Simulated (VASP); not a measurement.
Write the native input for VASP 6.6.1 that does the following.

```yaml
Task: single point
Functional: RPBE
Potentials_or_basis: VASP PAW PBE potentials, release 64 (Sc_sv, Al)
Cutoff: 500 eV
k_mesh: 6 × 6 × 5
Occupations: gaussian, width 0.05 eV
Spin: no spin polarisation
Further_INCAR_settings: ALGO = Normal; EDIFF = 1e-06
```

The structure of Sc2Al lies in POSCAR:

```
Sc2Al
4.8926
    1.000002330152      0.000000000000      0.000000000000
   -0.500001165066      0.866027421759      0.000000000000
    0.000000000000      0.000000000000      1.259334621674
Sc Al
4 2
Direct
    0.6666666667      0.3333333333      0.2500000000
    0.3333333333      0.6666666667      0.7500000000
    0.0000000000      0.0000000000      0.5000000000
    0.0000000000      0.0000000000      0.0000000000
    0.6666666667      0.3333333333      0.7500000000
    0.3333333333      0.6666666667      0.2500000000
```

The cell comes from a database or a generator and needn't be the stable form of this composition.

The input as run:

INCAR

```
SYSTEM = Sc2Al
ALGO = Normal ; EDIFF = 1E-6
ENCUT = 500 ; GGA = RP
ISIF = 2 ; ISMEAR = 0
LASPH = .TRUE. ; LCHARG = .TRUE.
LELF = .TRUE. ; LREAL = .FALSE.
LVHAR = .TRUE. ; LWAVE = .FALSE.
NELM = 80 ; PREC = Accurate
SIGMA = 0.05
```

KPOINTS

```
k-points
0
G
  6 6 5
  0 0 0
```

Potentials or basis: VASP PAW PBE potentials, release 64 (Sc_sv, Al).

Command:

```sh
$ cat potpaw_PBE.64/Sc_sv/POTCAR potpaw_PBE.64/Al/POTCAR > POTCAR
$ mpirun -np 1 vasp_std > vasp.out
```

Results of the run:

```json
{
  "Pressure": "2.3 GPa",
  "Band gap on the k mesh": "none (metal or under the smearing width)"
}
```

Caveat: the PAW data sets were made with another functional, which shifts forces and pressure a little.

Run time: 2.6 min on 1 thread of AMD EPYC 7R43 64-Core Processor (Zen 3) (shared host), peak memory 0.21 GiB.
